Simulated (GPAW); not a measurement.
# Hf (Fm-3m) in GPAW: a series of runs, part 2 of 3

GPAW 26.7.0. Earlier steps stand in the parts before.

## (4) Density of states, r2SCAN+U

run.py

```python
import numpy as np
import spglib
from ase import Atoms
from ase.dft.bandgap import bandgap
from ase.io import read, write
from ase.units import Bohr, GPa
from gpaw import GPAW, PW
from gpaw.elf import elf_from_dft_calculation

atoms = read('Hf.cif')
cell, positions, numbers = spglib.find_primitive(
    (atoms.cell[:], atoms.get_scaled_positions(), atoms.numbers), symprec=1e-4)
atoms = Atoms(numbers, cell=cell, scaled_positions=positions, pbc=True)

calc = GPAW(mode=PW(600),
            xc='MGGA_X_R2SCAN+MGGA_C_R2SCAN',
            kpts={'size': (10, 10, 10), 'gamma': True},
            occupations={'name': 'fermi-dirac', 'width': 0.05},
            setups={'Hf': ':d,1.0'},
            nbands=14,
            convergence={'density': 1e-05, 'energy': 1e-05},
            maxiter=150,
            txt='gpaw.txt')
atoms.calc = calc
energy = atoms.get_potential_energy()
forces = atoms.get_forces()
stress = atoms.get_stress()
calc.write('gs.gpw')
write('result.traj', atoms)
print(f'Energy: {energy:.6f} eV')
print('Forces (eV/A):')
print(forces.round(4))
print('Stress (GPa):', (stress / GPa).round(3))
print('Fermi level:', round(calc.get_fermi_level(), 4), 'eV')
print(f'Gap: {bandgap(calc)[0]:.4f} eV, direct: {bandgap(calc, direct=True)[0]:.4f} eV')

# fields on the real-space grid
write('density.cube', atoms, data=calc.get_pseudo_density() * Bohr**3)
write('potential.cube', atoms, data=calc.get_electrostatic_potential())
write('elf.cube', atoms, data=elf_from_dft_calculation(calc).data)

dense = calc.fixed_density(kpts={'size': (15, 15, 15), 'gamma': True}, update_fermi_level=True,
                           nbands=22, convergence={'bands': 'CBM+6.0', 'eigenstates': 1e-6}, txt='dos.txt')
ef = dense.get_fermi_level()
dos = dense.dos(shift_fermi_level=False)
energies = np.linspace(ef - 14, ef + 6, 401)
spins = [None]
columns = [energies] + [dos.raw_dos(energies, spin=s, width=0.1) for s in spins]
for symbol, l in [('Hf', 0), ('Hf', 1), ('Hf', 2)]:
    for s in spins:
        columns.append(sum(dos.raw_pdos(energies, a=a.index, l=l, spin=s, width=0.1)
                           for a in atoms if a.symbol == symbol))
np.savetxt('dos.dat', np.array(columns).T, fmt='%.4f')
print('Fermi level on the dense mesh:', round(ef, 4), 'eV')
```

Hf.cif

```cif
data_Hf
_cell_length_a 4.44000000
_cell_length_b 4.44000000
_cell_length_c 4.44000000
_cell_angle_alpha 90.00000000
_cell_angle_beta 90.00000000
_cell_angle_gamma 90.00000000
_space_group_name_H-M_alt 'Fm-3m'
_space_group_name_Hall '-F 4 2 3'
_space_group_IT_number 225
loop_
_space_group_symop_operation_xyz
'x,y,z'
'-x,-y,-z'
'-y,x,z'
'y,-x,-z'
'-x,-y,z'
'x,y,-z'
'y,-x,z'
'-y,x,-z'
'x,-y,-z'
'-x,y,z'
'-y,-x,-z'
'y,x,z'
'-x,y,-z'
'x,-y,z'
'y,x,-z'
'-y,-x,z'
'z,x,y'
'-z,-x,-y'
'z,-y,x'
'-z,y,-x'
'z,-x,-y'
'-z,x,y'
'z,y,-x'
'-z,-y,x'
'-z,x,-y'
'z,-x,y'
'-z,-y,-x'
'z,y,x'
'-z,-x,y'
'z,x,-y'
'-z,y,x'
'z,-y,-x'
'y,z,x'
'-y,-z,-x'
'x,z,-y'
'-x,-z,y'
'-y,z,-x'
'y,-z,x'
'-x,z,y'
'x,-z,-y'
'-y,-z,x'
'y,z,-x'
'-x,-z,-y'
'x,z,y'
'y,-z,-x'
'-y,z,x'
'x,-z,y'
'-x,z,-y'
'x,y+1/2,z+1/2'
'-x,-y+1/2,-z+1/2'
'-y,x+1/2,z+1/2'
[... 62 lines left out ...]
'-z+1/2,-x,-y+1/2'
'z+1/2,-y,x+1/2'
'-z+1/2,y,-x+1/2'
'z+1/2,-x,-y+1/2'
'-z+1/2,x,y+1/2'
'z+1/2,y,-x+1/2'
'-z+1/2,-y,x+1/2'
'-z+1/2,x,-y+1/2'
'z+1/2,-x,y+1/2'
'-z+1/2,-y,-x+1/2'
'z+1/2,y,x+1/2'
'-z+1/2,-x,y+1/2'
'z+1/2,x,-y+1/2'
'-z+1/2,y,x+1/2'
'z+1/2,-y,-x+1/2'
'y+1/2,z,x+1/2'
'-y+1/2,-z,-x+1/2'
'x+1/2,z,-y+1/2'
'-x+1/2,-z,y+1/2'
'-y+1/2,z,-x+1/2'
'y+1/2,-z,x+1/2'
'-x+1/2,z,y+1/2'
'x+1/2,-z,-y+1/2'
'-y+1/2,-z,x+1/2'
'y+1/2,z,-x+1/2'
'-x+1/2,-z,-y+1/2'
'x+1/2,z,y+1/2'
'y+1/2,-z,-x+1/2'
'-y+1/2,z,x+1/2'
'x+1/2,-z,y+1/2'
'-x+1/2,z,-y+1/2'
'x+1/2,y+1/2,z'
'-x+1/2,-y+1/2,-z'
'-y+1/2,x+1/2,z'
'y+1/2,-x+1/2,-z'
'-x+1/2,-y+1/2,z'
'x+1/2,y+1/2,-z'
'y+1/2,-x+1/2,z'
'-y+1/2,x+1/2,-z'
'x+1/2,-y+1/2,-z'
'-x+1/2,y+1/2,z'
'-y+1/2,-x+1/2,-z'
'y+1/2,x+1/2,z'
'-x+1/2,y+1/2,-z'
'x+1/2,-y+1/2,z'
'y+1/2,x+1/2,-z'
'-y+1/2,-x+1/2,z'
'z+1/2,x+1/2,y'
'-z+1/2,-x+1/2,-y'
'z+1/2,-y+1/2,x'
'-z+1/2,y+1/2,-x'
'z+1/2,-x+1/2,-y'
'-z+1/2,x+1/2,y'
'z+1/2,y+1/2,-x'
'-z+1/2,-y+1/2,x'
'-z+1/2,x+1/2,-y'
'z+1/2,-x+1/2,y'
'-z+1/2,-y+1/2,-x'
'z+1/2,y+1/2,x'
'-z+1/2,-x+1/2,y'
'z+1/2,x+1/2,-y'
'-z+1/2,y+1/2,x'
'z+1/2,-y+1/2,-x'
'y+1/2,z+1/2,x'
'-y+1/2,-z+1/2,-x'
'x+1/2,z+1/2,-y'
'-x+1/2,-z+1/2,y'
'-y+1/2,z+1/2,-x'
'y+1/2,-z+1/2,x'
'-x+1/2,z+1/2,y'
'x+1/2,-z+1/2,-y'
'-y+1/2,-z+1/2,x'
'y+1/2,z+1/2,-x'
'-x+1/2,-z+1/2,-y'
'x+1/2,z+1/2,y'
'y+1/2,-z+1/2,-x'
'-y+1/2,z+1/2,x'
'x+1/2,-z+1/2,y'
'-x+1/2,z+1/2,-y'
loop_
_atom_site_label
_atom_site_type_symbol
_atom_site_symmetry_multiplicity
_atom_site_Wyckoff_symbol
_atom_site_fract_x
_atom_site_fract_y
_atom_site_fract_z
_atom_site_occupancy
Hf1 Hf 4 a 0.0000000000 0.0000000000 0.0000000000 1
```

Command:

```sh
OMP_NUM_THREADS=1 python run.py
```

Run time: 60 s. Hardware: 1 thread of Arm Neoverse V2, shared host; peak memory 0.31 GiB.

The run converged. Its results:

| Item | Value |
| --- | --- |
| Free energy | -19.4316 eV |
| Pressure | 7.6 GPa |
| Band gap on the k mesh | none (metal or under the smearing width) |
| Density of states at the Fermi level | 1.23 states/eV per cell |

Levels at points of the mesh, in eV from the Fermi level:
| k point | band 2 | band 3 | band 4 | band 5 | band 6 | band 7 | band 8 | band 9 | band 10 |
| --- | --- | --- | --- | --- | --- | --- | --- | --- | --- |
| (0.00, 0.00, 0.00) | -31.33 | -31.33 | -31.33 | -7.71 | 1.70 | 1.70 | 1.70 | 4.95 | 4.95 |
| (0.50, 0.50, 0.00) | -32.17 | -31.65 | -31.65 | -3.33 | -2.20 | 2.43 | 7.20 | 7.56 | 7.56 |
| (0.50, 0.50, 0.50) | -32.23 | -31.45 | -31.45 | -3.81 | 0.32 | 1.56 | 1.56 | 7.02 | 7.02 |

States per cell in windows of 1 eV (zero at the Fermi level; states under -8 eV left out):
```csv
from (eV),total
-8.0,0.03
-7.0,0.08
-6.0,0.17
-5.0,0.26
-4.0,0.55
-3.0,0.69
-2.0,0.97
-1.0,1.21
0.0,1.13
1.0,0.86
2.0,0.87
3.0,1.00
4.0,0.74
```

Caveat: the PAW data sets were made with another functional, which shifts forces and pressure a little; U without spin polarisation on a metal has little footing; the U is typed as a test and isn't derived for this compound. The run has no spin-orbit coupling, so splittings on Hf are missing.

## (5) Relaxation of cell and atoms, RPBE+D3(BJ)+ATM+U, collinear spin, random start (cell strained at random at fixed volume)

run.py

```python
from ase import Atoms
from ase.calculators.mixing import SumCalculator
from ase.filters import FrechetCellFilter
from ase.io import write
from ase.optimize import BFGS
from dftd3.ase import DFTD3
from gpaw import GPAW, PW, setup_paths

setup_paths.insert(0, '.')

atoms = Atoms(['Hf'],
              cell=[[-0.059388, 2.179222, 2.206228],
                    [2.163028, -0.002278, 2.149118],
                    [2.256185, 2.215268, -0.095434]],
              scaled_positions=[[0.0, 0.0, 0.0]],
              pbc=True)
atoms.set_initial_magnetic_moments([-0.14])

calc = GPAW(mode=PW(600),
            xc='RPBE',
            kpts={'size': (5, 6, 5), 'gamma': True},
            occupations={'name': 'fermi-dirac', 'width': 0.05},
            setups={'Hf': ':d,3.0'},
            nbands=14,
            convergence={'density': 1e-05, 'energy': 1e-05},
            maxiter=150,
            txt='gpaw.txt')
atoms.calc = SumCalculator([calc, DFTD3(damping='d3bj', params_tweaks=dict(method='rpbe', atm=True))])
opt = BFGS(FrechetCellFilter(atoms), trajectory='relax.traj', logfile='-')
done = opt.run(fmax=0.02, steps=40)
calc.write('gs.gpw')
write('result.traj', atoms)
print('Converged:', done)
print('Cell:', atoms.cell.cellpar().round(4))
print('Volume:', round(atoms.get_volume(), 4))
print(atoms.get_scaled_positions().round(5))
```

Potentials or basis: PAW data sets generated in the run's folder for this functional, pw.

Command:

```sh
gpaw-setup -f RPBE Hf
OMP_NUM_THREADS=1 python run.py
```

gpaw.txt:

```text
__  _  _
 | _ |_)|_||  |
 |__||  | ||/\| - 26.7.0

Input parameters:
  mode=PW(ecut=600.0),
  convergence={'density': 1e-05, 'energy': 1e-05},
  kpts=MonkhorstPack(size=(5, 6, 5), gamma=True),
  maxiter=150,
  nbands=14,
  occupations=Occupations(name='fermi-dirac', width=0.05),
  setups={'Hf': ':d,3.0'},
  xc=XC(name='RPBE')

Diagonalizing LCAO Hamiltonian
Converting LCAO to pw mode

       Hf

Atoms  # Å, Bohr magnetons
|   | symbol |        x |        y |        z |    initial magnetic moments |
|---|--------|----------|----------|----------|-----------------------------|
| 0 |     Hf | 0.000000 | 0.000000 | 0.000000 | ( 0.0000,  0.0000, -0.1400) |

Unit cell  # Å
| periodic |         x |         y |         z |  lengths |    angles |
|----------|-----------|-----------|-----------|----------|-----------|
|      yes | -0.059388 |  2.179222 |  2.206228 | 3.101609 | 61.042413 |
|      yes |  2.163028 | -0.002278 |  2.149118 | 3.049164 | 62.811866 |
|      yes |  2.256185 |  2.215268 | -0.095434 | 3.163367 | 60.840388 |

Number of symmetries: 2
Symmetry operations  # r_c * U_cc + t_c -> r_c
|   | kind |            matrix            |
|---|------|------------------------------|
| 0 |  E   |  1, 0, 0,  0, 1, 0,  0, 0, 1 |
| 1 |  i   | -1, 0, 0,  0,-1, 0,  0, 0,-1 |
[... 183 lines left out ...]
Interpolating wave functions to new cell

       Hf

Atoms  # Å, Bohr magnetons
|   | symbol |        x |        y |        z |    initial magnetic moments |
|---|--------|----------|----------|----------|-----------------------------|
| 0 |     Hf | 0.000000 | 0.000000 | 0.000000 | ( 0.0000,  0.0000, -0.0000) |

Unit cell  # Å
| periodic |         x |         y |         z |  lengths |    angles |
|----------|-----------|-----------|-----------|----------|-----------|
|      yes | -0.034110 |  2.157243 |  2.174004 | 3.062867 | 60.591468 |
|      yes |  2.155670 | -0.006434 |  2.146440 | 3.042065 | 61.607931 |
|      yes |  2.199494 |  2.173279 | -0.050310 | 3.092482 | 60.564744 |

Number of symmetries: 2
Symmetry operations  # r_c * U_cc + t_c -> r_c
|   | kind |            matrix            |
|---|------|------------------------------|
| 0 |  E   |  1, 0, 0,  0, 1, 0,  0, 0, 1 |
| 1 |  i   | -1, 0, 0,  0,-1, 0,  0, 0,-1 |
[... 775 lines left out ...]
Atoms  # Å, Bohr magnetons
|   | symbol |         x |         y |         z |    initial magnetic moments |
|---|--------|-----------|-----------|-----------|-----------------------------|
| 0 |     Hf | -0.000000 | -0.000000 | -0.000000 | ( 0.0000,  0.0000, -0.0000) |

Unit cell  # Å
| periodic |         x |         y |        z |  lengths |    angles |
|----------|-----------|-----------|----------|----------|-----------|
|      yes | -0.000680 |  2.184854 | 2.151515 | 3.066367 | 60.417894 |
|      yes |  2.162071 | -0.010788 | 2.161845 | 3.057490 | 59.479320 |
|      yes |  2.150036 |  2.184646 | 0.000738 | 3.065181 | 60.432957 |

Number of symmetries: 2
Symmetry operations  # r_c * U_cc + t_c -> r_c
|   | kind |            matrix            |
|---|------|------------------------------|
| 0 |  E   |  1, 0, 0,  0, 1, 0,  0, 0, 1 |
| 1 |  i   | -1, 0, 0,  0,-1, 0,  0, 0,-1 |
[... 558 lines left out ...]
Stress tensor  # eV/Ang^3
|         x |         y |         z |
|-----------|-----------|-----------|
| -0.192193 |  0.001027 | -0.000054 |
|  0.001027 | -0.192559 |  0.000897 |
| -0.000054 |  0.000897 | -0.192033 |

Forces  # eV/Ang
|       x |       y |       z |
|---------|---------|---------|
| 0.00000 | 0.00000 | 0.00000 |  # Hf   0

# Writing to gs.gpw (mode='')
```

stdout:

```text
Step          Energy          fmax
BFGS:    0       -8.004649        1.830604
BFGS:    1       -8.076972        0.784530
BFGS:    2       -8.094178        0.226171
BFGS:    3       -8.096346        0.208831
BFGS:    4       -8.097158        0.123460
BFGS:    5       -8.097663        0.066343
BFGS:    6       -8.097825        0.046120
BFGS:    7       -8.097926        0.016028
Converged: True
Cell: [ 3.068   3.0465  3.068  60.5466 59.3966 60.5329]
Volume: 20.3436
[[0. 0. 0.]]
```

Wall time 3 min (1 thread of Arm Neoverse V2, shared host); peak memory 0.23 GiB.

What came out:

```yaml
Free_energy: -8.1024 eV
Relaxed_volume: 20.34 Å³/atom
Relaxed_cell: a = 3.068 Å, b = 3.046 Å, c = 3.068 Å, α = 60.55°, β = 59.40°, γ = 60.53°
Space_group_after_relaxing_to_0.05_Å: I4/mmm (No. 139)
Energy_gained_by_relaxing: 93.3 meV/atom
Ionic_steps: 8
Pressure_after_relaxing: -0.1 GPa
Band_gap_on_the_k_mesh: none (metal or under the smearing width)
Net_moment: 0.00 μB per cell
Dispersion_energy_per_atom: -3.809 eV
```

The path:
| step | energy change (eV) | largest force (eV/Å) | pressure (GPa) | volume (Å³) |
| --- | --- | --- | --- | --- |
| 1 | 0.0000 | 0.0000 | -8.72 | 21.88 |
| 2 | -0.0723 | 0.0000 | -2.59 | 20.79 |
| 3 | -0.0895 | 0.0000 | 0.34 | 20.27 |
| 4 | -0.0917 | 0.0000 | 0.60 | 20.24 |
| 5 | -0.0925 | 0.0000 | 0.24 | 20.30 |
| 6 | -0.0930 | 0.0000 | -0.19 | 20.37 |
| 7 | -0.0932 | 0.0000 | -0.21 | 20.37 |
| 8 | -0.0933 | 0.0000 | -0.07 | 20.34 |

Final structure:
```
CELL_PARAMETERS angstrom
-0.00306 2.19126 2.14732
2.15403 -0.00984 2.15429
2.14618 2.19232 -0.00259
ATOMIC_POSITIONS crystal
Hf 0.00000 0.00000 0.00000
```

Caveat: the k mesh is coarse (spacing up to 0.48 Å⁻¹), so the values aren't converged; each step starts from the last one's moments, so a moment once lost doesn't come back; the real-space grid changes only in steps as the cell moves; pairwise dispersion overbinds metals, which lowers pressure and volume; the U is typed as a test and isn't derived for this compound. Spin-orbit coupling is left out, which matters for the levels of Hf.

[end of part 2 of 3]
